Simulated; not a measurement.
# YbPd (Pm-3m): a series of runs

Runs on YbPd. Level: PBE. Tasks: single point.

Everything below comes from runs of the program. Logs are shortened: lines on timing, memory, paths and dates and some standing lists are left out, and cuts for length are marked.

### Step 1. The crystal as given

Symmetry: Pm-3m, No. 221, cubic system. The conventional cell has a = 3.447 Å, b = 3.447 Å, c = 3.447 Å, α = 90.00°, β = 90.00°, γ = 90.00°. Yb (site symmetry m-3m) is surrounded by 8 Pd at 2.99 Å. Around Pd (site symmetry m-3m) lie 8 Yb at 2.99 Å.

### Step 2. Single point, PBE, collinear spin, ferromagnetic start

Input file input.yaml:

```yaml
crystal:
  lattice:
    - [3.447, 0.0, 0.0]
    - [0.0, 3.447, 0.0]
    - [0.0, 0.0, 3.447]
  atoms:
    - { symbol: Yb, position: [0.5, 0.5, 0.5], spin: 1.2 }
    - { symbol: Pd, position: [0.0, 0.0, 0.0] }
hamiltonian:
  xc: pbe
  pseudopotentials: { kind: paw }
magnetization:
  spin_polarized: true
  initial_magnetization: 1.2
  spin_locking: { lock_magnetization: hard }
kpoints:
  mp_grid: { grid: [7, 7, 7] }
scf:
  occupations: { method: fermi_dirac, width: 0.05 }
  lower_state_search: "off"
output:
  forces: true
  stress: true
  eigenvalues: true
```

Potentials or basis: built-in PAW.

The run is started by

```console
dft run input.yaml --threads 2 --pin off --max-ram 5632MiB --backend cpu --events-out ev --progress --plain --runs-dir out
```

The program printed:

```text
Warning: output.stress: scf.convergence.dr2_threshold = 1e-7 eV (the SCF's general default) is looser than the 2e-10 eV advised for a printed stress (1e-10 eV for each atom of the cell: 2). What an SCF threshold leaves in a stress goes as its square root, and in the free energy as the threshold itself, and one threshold admits the most on a small cell: of the crystals measured, under no hybrid functional and no lock of the moments, on runs that ended without the residual-converged pass, on stresses that held no estimate of that error, the worst erred by over 100 MPa in a component at 1e-7 eV an atom and by under 5 at 1e-10. Set scf.convergence.dr2_threshold to 2e-10 eV or tighter. The threshold is an SCF's pass mark: one that does not reach it within its budget of iterations ends unconverged, or closes short of it on a stop that the run arms, and scf.convergence.dr2_threshold's page says what that costs each kind of run
Warning: RAYON_NUM_THREADS=2 ignored (pool sized by the plan → 2); use --threads N
Engine: dft, aarch64-unknown-linux-gnu
Pseudopotentials: kind: paw
Pseudopotential: Yb, paw, valence charge 24, recommended cutoff 420 eV (normal), Yb.paw
Pseudopotential: Pd, paw, valence charge 18, recommended cutoff 420 eV (normal), Pd.paw
Functional definition: PBE
  parameter kappa = 0.804
  parameter beta = 0.06672455060314922
  exchange = pbe_x(kappa = kappa, mu = beta*pi^2/3)
  correlation = pbe_c(beta = beta)
Crystal: 2 atoms, lattice volume = 40.957 Å³
Basis set: ecut = 420 eV, 799 PW (Γ), exchange–correlation on 48×48×48 points (8 copies of the dense FFT grid, shifted against one another)
Bands: 26, of which v1, the nominal top of the filled ones, is band 21 counted from 1 (20 counted from 0)
Symmetry: 48 space group operations
Space group: Pm-3m (ITA 221), of the structure as read, at distance tolerance 3.4e-5 Å
Magnetic group: BNS 221.92 (UNI 1594), of the structure as read, at distance tolerance 3.4e-5 Å
k-points: 20 of 343
Non-local potential: Yb, projectors of the file, l = 0: 3, l = 1: 2, l = 2: 2, l = 3: 3
Non-local potential: Pd, projectors of the file, l = 0: 2, l = 1: 2, l = 2: 2, l = 3: 1
PAW form: soft (Blöchl's): semilocal exchange-correlation on the pseudo side does not see the compensation charge
PAW one-centre angular grid: Yb, 590 points (default); XC on 64 Gauss nodes
PAW one-centre angular grid: Pd, 590 points (default); XC on 64 Gauss nodes
Initial density: superposition of atomic densities (chi_scale 0.1, normalization cell)
Starting moments: Σ|m| = 1.2 μB on 1 of 2 sites
Initial wavefunctions: pseudopotential atomic-orbital guess
Functional: x = pbe(κ = 0.804, μ = 0.2195149727645171), c = pbe(β = 0.06672455060314922)
[... 13 lines left out ...]
SCF iter  12: F=—  HF=-20769.043252 eV  |F-HF|=—  |Δ(HF+E_count)|=   3.68e-5  Δρ=3.38e-4 (↑6.35e-5 ↓3.38e-4)  dr2=5.27e-5  dr2_m=7.60e-6  M=1.200 μB ∫|m|=1.200 μB  β_m=0.75  ethr=8.10e-8  ⟨swp⟩=2.1  Hψ=1711  notcnv=0  defer=16
SCF iter  13: F=—  HF=-20769.043250 eV  |F-HF|=—  |Δ(HF+E_count)|=   2.56e-6  Δρ=1.37e-4 (↑2.62e-5 ↓1.37e-4)  dr2=8.00e-6  dr2_m=1.22e-6  M=1.200 μB ∫|m|=1.200 μB  β_m=0.80  ethr=8.10e-8  ⟨swp⟩=1.0  Hψ=1022  notcnv=0  defer=16
SCF iter  14: F=—  HF=-20769.043249 eV  |F-HF|=—  |Δ(HF+E_count)|=   4.02e-7  Δρ=3.13e-5 (↑6.03e-6 ↓3.13e-5)  dr2=3.69e-7  dr2_m=6.98e-8  M=1.200 μB ∫|m|=1.200 μB  β_m=0.90  ethr=1.90e-8  ⟨swp⟩=1.3  Hψ=1056  notcnv=0  defer=16
iter 15 did not close the SCF: its close was put off for a magnetic moment that had not settled (scf_convergence_deferred on its scf_iter line)
SCF iter  15: F=-20769.043249 eV  HF=-20769.043249 eV  |F-HF|=5.29e-9  |Δ(HF+E_count)|=   7.39e-9  Δρ=7.71e-6 (↑1.61e-6 ↓7.71e-6)  dr2=1.35e-8  dr2_m=6.46e-9  M=1.200 μB ∫|m|=1.200 μB  β_m=0.95  ethr=2.38e-10  ⟨swp⟩=7.8  Hψ=4856  notcnv=0
SCF iter  16: F=-20769.043249 eV  HF=-20769.043249 eV  |F-HF|=2.71e-9  |Δ(HF+E_count)|=   2.08e-9  Δρ=2.06e-6 (↑5.02e-7 ↓2.06e-6)  dr2=2.01e-9  dr2_m=2.49e-10  M=1.200 μB ∫|m|=1.200 μB  ethr=3.22e-11  ⟨swp⟩=2.5  Hψ=3444  notcnv=0
SCF 1 converged in 16 iterations: F = -20769.043249 eV  dr2 = 2.01e-9
SCF converged after 16 iterations
Stability checked in part: among states of this total moment the steps that led to this state did not find it unstable. No probe was made; neither looks for a lower state of another moment (fixed_total_moment; see scf.lower_state_search)
Magnetization: 1.2000 μB (21.6000 up, 20.4000 down)
Absolute magnetization: 1.2000 μB (∫|ρ↑−ρ↓|, with the PAW one-centre terms)
Spin contamination: 0.0007 ħ² per cell (⟨S²⟩ above its minimum at these occupations)
Per-site moments (μB) at R_I (Å): [(0.6071726150282571, 1.2313906963235461), (0.27463518012172805, 1.2313906963235461)]
Free energy (F): -20769.043249 eV
Harris-Foulkes:  -20769.043249 eV  (|F-HF|=2.71e-9)
Internal energy: -20768.983358 eV  (E = F + TS)
E sigma→0 (E₀):  -20769.013304 eV
Entropy (-TS):   -0.059891 eV (-29.945 meV/atom)
Fermi energy:    16.783419 (↑ 17.346089, ↓ 16.220749) eV
--- Per-component energies (eV) ---
  E_band       = -59.607997
  E_kinetic    = 879.666544
  E_local      = -7299.832795  (includes V_loc(G=0)·N_el)
  E_nonlocal   = 747.208315
  E_hartree    = 3115.706386
  E_xc         = -337.161342
  E_vxc        = -421.731784  (∫ρ·V_xc dr)
  E_paw        = -11093.661031  (= ΣΔE_a)
  E_vpaw       = -196.326539  (= ΣTr[D̂ρ^β])
  E_aug_tail   = 0.000192  (compensation charges beyond the density's cutoff)
  E_ewald      = -6780.909627
  E_smearing   = -0.059891  (= −TS)
  E_closure    = 0.000000  (closes the sum)
  Σ components = -20769.043249   (vs F -20769.043249, Δ=0.00e0)
--- Forces (eV/Å), atoms counted from 1 ---
  atom   1  Yb     0.00000000    -0.00000000     0.00000000
  atom   2  Pd     0.00000000     0.00000000    -0.00000000
  max |Σ_I F_I| component: 2.48e-29 eV/Å
--- Stress (GPa, compression-positive) ---
        4.261586      -0.000000       0.000000
       -0.000000       4.261586       0.000000
        0.000000       0.000000       4.261586
  P = ⅓ Tr σ = 4.2616 GPa (42.616 kbar)
--- Band table (eV; the first three rows and the last of 40) ---
  k-point 0 ↑: bands = ["-67.6637", "-35.0350", "-33.3956", "-33.3956", "-33.3956", "-7.1006", "-7.1006", "-7.1006", "10.3126", "12.6615", "12.6615", "14.2729", "14.2729", "14.2729", "15.4445", "15.6256", "15.6256", "15.6256", "15.6270", "15.6270", "15.6270", "19.3192", "19.3192", "23.8201", "23.8201", "23.8201"]
  k-point 1 ↑: bands = ["-67.6636", "-35.0333", "-33.3974", "-33.3954", "-33.3954", "-7.1762", "-7.0959", "-7.0959", "10.6870", "12.7488", "12.8457", "14.2136", "14.2136", "14.2760", "15.4800", "15.6074", "15.6380", "15.6380", "15.6395", "15.6557", "15.6557", "19.1247", "19.2400", "22.2250", "22.2250", "23.5988"]
  k-point 2 ↑: bands = ["-67.6634", "-35.0294", "-33.4013", "-33.3948", "-33.3948", "-7.3414", "-7.0854", "-7.0854", "11.7075", "12.9602", "13.2736", "14.0932", "14.0932", "14.2826", "15.5631", "15.5632", "15.6667", "15.6667", "15.6818", "15.7158", "15.7158", "18.2804", "18.6606", "20.8224", "20.8224", "23.3330"]
  k-point 19 ↓: bands = ["-67.5354", "-34.7405", "-33.2783", "-33.2783", "-33.2783", "-7.1546", "-7.1546", "-7.1541", "13.6137", "13.7501", "13.7501", "14.9300", "14.9300", "15.8899", "15.9604", "15.9604", "15.9724", "16.0142", "16.0142", "16.0170", "16.3724", "17.0384", "17.0384", "22.3917", "23.9474", "23.9474"]
```

Run time: 2.3 s. Hardware: 2 threads of Arm Neoverse V1, shared host; peak memory 0.31 GiB.

What came out:

* Free energy: -20769.0432 eV
* Pressure: 4.3 GPa
* Net moment: 1.20 μB per cell
* Absolute moment: 1.20 μB per cell
* Site moments: Yb +0.61; Pd +0.27 μB

Caveat: spin-orbit coupling is left out, which moves the levels of the heavy elements; the total moment is fixed, so each spin has its own Fermi level; without U or exact exchange the f levels are misplaced, which can close gaps and shift moments and volumes; the thresholds are loose for stress. The state reached can hang on the start; a lower one may exist.

### Step 3. Single point, PBE, collinear spin, ferromagnetic start

input.yaml: that of step 2 with these lines changed.

```diff
@@ -6,3 +6,3 @@
   atoms:
-    - { symbol: Yb, position: [0.5, 0.5, 0.5], spin: 1.2 }
+    - { symbol: Yb, position: [0.5, 0.5, 0.5], spin: 1.5 }
     - { symbol: Pd, position: [0.0, 0.0, 0.0] }
@@ -13,3 +13,3 @@
   spin_polarized: true
-  initial_magnetization: 1.2
+  initial_magnetization: 1.5
   spin_locking: { lock_magnetization: hard }
@@ -24 +24,5 @@
   eigenvalues: true
+  write_density: true
+  write_potential: true
+  elf: true
+  volumetric_format: npy
```

Potentials or basis: built-in PAW.

The run is started by

```console
dft run input.yaml --threads 2 --pin off --max-ram 5632MiB --backend cpu --events-out ev --progress --plain --runs-dir out
```

It took 3.5 s on 2 threads of Arm Neoverse V1, shared host; peak memory 0.32 GiB.

Results (log left out):

| Property | Result |
| --- | --- |
| Free energy | -20768.8051 eV |
| Pressure | 4.6 GPa |
| Net moment | 1.50 μB per cell |
| Absolute moment | 1.50 μB per cell |
| Site moments | Yb +0.71; Pd +0.35 μB |

Caveat: spin-orbit coupling is left out, which moves the levels of the heavy elements; the total moment is fixed, so each spin has its own Fermi level; without U or exact exchange the f levels are misplaced, which can close gaps and shift moments and volumes; the thresholds are loose for stress.

### Step 4. Single point, PBE, collinear spin, ferromagnetic start

Input file input.yaml:

```yaml
crystal:
  lattice:
    - [3.447, 0.0, 0.0]
    - [0.0, 3.447, 0.0]
    - [0.0, 0.0, 3.447]
  atoms:
    - { symbol: Yb, position: [0.5, 0.5, 0.5], spin: 2.0 }
    - { symbol: Pd, position: [0.0, 0.0, 0.0] }
hamiltonian:
  xc: pbe
  pseudopotentials: { kind: paw }
magnetization:
  spin_polarized: true
  initial_magnetization: 2.0
  spin_locking: { lock_magnetization: hard }
kpoints:
  mp_grid: { grid: [7, 7, 7] }
scf:
  occupations: { method: fermi_dirac, width: 0.05 }
  lower_state_search: "off"
output:
  forces: true
  stress: true
  eigenvalues: true
```

Potentials or basis: built-in PAW.

The run is started by

```console
dft run input.yaml --threads 2 --pin off --max-ram 5632MiB --backend cpu --events-out ev --progress --plain --runs-dir out
```

The program printed:

```text
Warning: output.stress: scf.convergence.dr2_threshold = 1e-7 eV (the SCF's general default) is looser than the 2e-10 eV advised for a printed stress (1e-10 eV for each atom of the cell: 2). What an SCF threshold leaves in a stress goes as its square root, and in the free energy as the threshold itself, and one threshold admits the most on a small cell: of the crystals measured, under no hybrid functional and no lock of the moments, on runs that ended without the residual-converged pass, on stresses that held no estimate of that error, the worst erred by over 100 MPa in a component at 1e-7 eV an atom and by under 5 at 1e-10. Set scf.convergence.dr2_threshold to 2e-10 eV or tighter. The threshold is an SCF's pass mark: one that does not reach it within its budget of iterations ends unconverged, or closes short of it on a stop that the run arms, and scf.convergence.dr2_threshold's page says what that costs each kind of run
Warning: RAYON_NUM_THREADS=2 ignored (pool sized by the plan → 2); use --threads N
[... 2 set-up lines as earlier in the session ...]
[... 81 lines left out ...]
  k-point 0 ↑: bands = ["-67.7695", "-35.4315", "-33.4997", "-33.4997", "-33.4997", "-7.4177", "-7.4177", "-7.4177", "10.1452", "12.5343", "12.5343", "14.1788", "14.1788", "14.1788", "14.6982", "15.0010", "15.0010", "15.0010", "15.0031", "15.0031", "15.0031", "19.1498", "19.1498", "23.6068", "23.6068", "23.6068", "24.2763"]
  k-point 1 ↑: bands = ["-67.7693", "-35.4296", "-33.5016", "-33.4994", "-33.4994", "-7.4919", "-7.4131", "-7.4131", "10.5186", "12.6204", "12.7178", "14.1074", "14.1074", "14.1475", "14.7688", "14.9835", "15.0137", "15.0137", "15.0198", "15.0418", "15.0418", "18.9531", "19.0706", "22.0251", "22.0251", "23.4186", "23.4920"]
  k-point 2 ↑: bands = ["-67.7691", "-35.4255", "-33.5060", "-33.4988", "-33.4988", "-7.6540", "-7.4027", "-7.4027", "11.5374", "12.8274", "13.1423", "13.9697", "13.9697", "14.0953", "14.9120", "14.9444", "15.0409", "15.0409", "15.0703", "15.1160", "15.1160", "18.1143", "18.4838", "20.6266", "20.6266", "23.1495", "23.2354"]
  k-point 19 ↓: bands = ["-67.5403", "-35.0211", "-33.2787", "-33.2787", "-33.2787", "-7.3378", "-7.3378", "-7.3373", "13.6584", "13.7907", "13.7907", "14.9829", "14.9829", "15.4210", "15.4216", "15.4216", "15.5000", "15.5220", "15.5220", "15.5273", "16.4643", "17.1665", "17.1665", "22.5008", "23.9848", "23.9848", "24.3385"]
```

It took 2.5 s on 2 threads of Arm Neoverse V1, shared host; peak memory 0.31 GiB.

Results:

* Free energy: -20768.2641 eV
* Pressure: 5.3 GPa
* Net moment: 2.00 μB per cell
* Absolute moment: 2.00 μB per cell
* Site moments: Yb +0.88; Pd +0.50 μB

Caveat: spin-orbit coupling is left out, which moves the levels of the heavy elements; the total moment is fixed, so each spin has its own Fermi level; without U or exact exchange the f levels are misplaced, which can close gaps and shift moments and volumes; the thresholds are loose for stress. The state reached can hang on the start; a lower one may exist.

### Step 5. The runs side by side

```tsv
fixed moment (μB)	pressure (GPa)	moment (μB)
1.2	4.3	1.20
1.5	4.6	1.50
2.0	5.3	2.00
```

Alike in all rows: task single point; level PBE; potentials or basis built-in PAW; spin collinear, ferromagnetic start; cell as given; k mesh 7 × 7 × 7; cutoff (eV) 420; smearing fermi-dirac 0.05 eV.

Caveats: spin-orbit coupling is left out, which moves the levels of the heavy elements; the total moment is fixed, so each spin has its own Fermi level; without U or exact exchange the f levels are misplaced, which can close gaps and shift moments and volumes; the thresholds are loose for stress.

Absolute energies hang on the potentials; compare differences alone.
